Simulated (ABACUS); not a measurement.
Set up this calculation in ABACUS 3.10.1, as the native input.

| Item | Value |
| --- | --- |
| Task | band structure |
| Functional | PW91 |
| Potentials or basis | PseudoDojo NC SR 0.5 PBE stringent |
| Cutoff | 1116 eV |
| Density cutoff | 4463 eV |
| Basis | plane waves |
| Occupations | fermi-dirac, width 0.05 eV |
| Spin | no spin polarisation |
| Radial cutoff of the potentials (pseudo_rcut) | 7 bohr |
| Threshold of the eigensolver | 1e-07 Ry |
| Density | read from an earlier self-consistent run |
| Path | G-X-W-K-G-L-U-W-L-K, U-X |
| Points for each segment of the path | 10 |
| SCF threshold on the density | 1e-08 |
| Max SCF steps | 100 |
| Eigensolver | dav |
| Mixing | broyden |
| Mixing share | 0.7 |
| Symmetry key | -1 |
| Bands | 14 |

SiC (Moissanite 3C):

```
Si C
1.0
     0.00000    2.17900    2.17900
     2.17900    0.00000    2.17900
     2.17900    2.17900    0.00000
Si C
1 1
Direct
  0.00000 0.00000 0.00000
  0.75000 0.75000 0.75000
```

One way to write it, as run:

INPUT

```
INPUT_PARAMETERS
suffix              SiC
calculation         nscf
basis_type          pw
pseudo_dir          ./
symmetry            -1
dft_functional      GGA_X_PW91+GGA_C_PW91
ecutwfc             82.0
pseudo_rcut         7
nspin               1
nbands              14
ks_solver           dav
smearing_method     fd
smearing_sigma      0.00367493
scf_thr             1e-08
scf_nmax            100
mixing_type         broyden
mixing_beta         0.7
init_chg            file
pw_diag_thr         1e-07
out_band            1
kpar                4
```

STRU

```
ATOMIC_SPECIES
Si 28.0850 Si.upf
C 12.0110 C.upf

LATTICE_CONSTANT
1.8897261246

LATTICE_VECTORS
0.0000000000 2.1790000000 2.1790000000
2.1790000000 0.0000000000 2.1790000000
2.1790000000 2.1790000000 0.0000000000

ATOMIC_POSITIONS
Cartesian

Si
0.0
1
0.0000000000 0.0000000000 0.0000000000 1 1 1

C
0.0
1
3.2685000000 3.2685000000 3.2685000000 1 1 1
```

KPT

```
K_POINTS
12
Line
0.00000000 0.00000000 0.00000000 10 // G
0.50000000 0.00000000 0.50000000 10 // X
0.50000000 0.25000000 0.75000000 10 // W
0.37500000 0.37500000 0.75000000 10 // K
0.00000000 0.00000000 0.00000000 10 // G
0.50000000 0.50000000 0.50000000 10 // L
0.62500000 0.25000000 0.62500000 10 // U
0.50000000 0.25000000 0.75000000 10 // W
0.50000000 0.50000000 0.50000000 10 // L
0.37500000 0.37500000 0.75000000 1 // K
0.62500000 0.25000000 0.62500000 10 // U
0.50000000 0.00000000 0.50000000 1 // X
```

Potentials or basis: PseudoDojo NC SR 0.5 PBE stringent, plane waves.

Launch:

```sh
$ OMP_NUM_THREADS=1 mpirun -np 4 abacus > log
```

It gave:

```
Band gap along the path : 1.40 eV, indirect (least direct gap 4.58 eV)
```

Caveat: the density is read from an earlier self-consistent run, whose mesh may be coarse.

Run time: 4.4 s on 4 MPI ranks on Intel(R) Xeon(R) Platinum 8488C (Sapphire Rapids) (shared host), peak memory 0.36 GiB a rank.
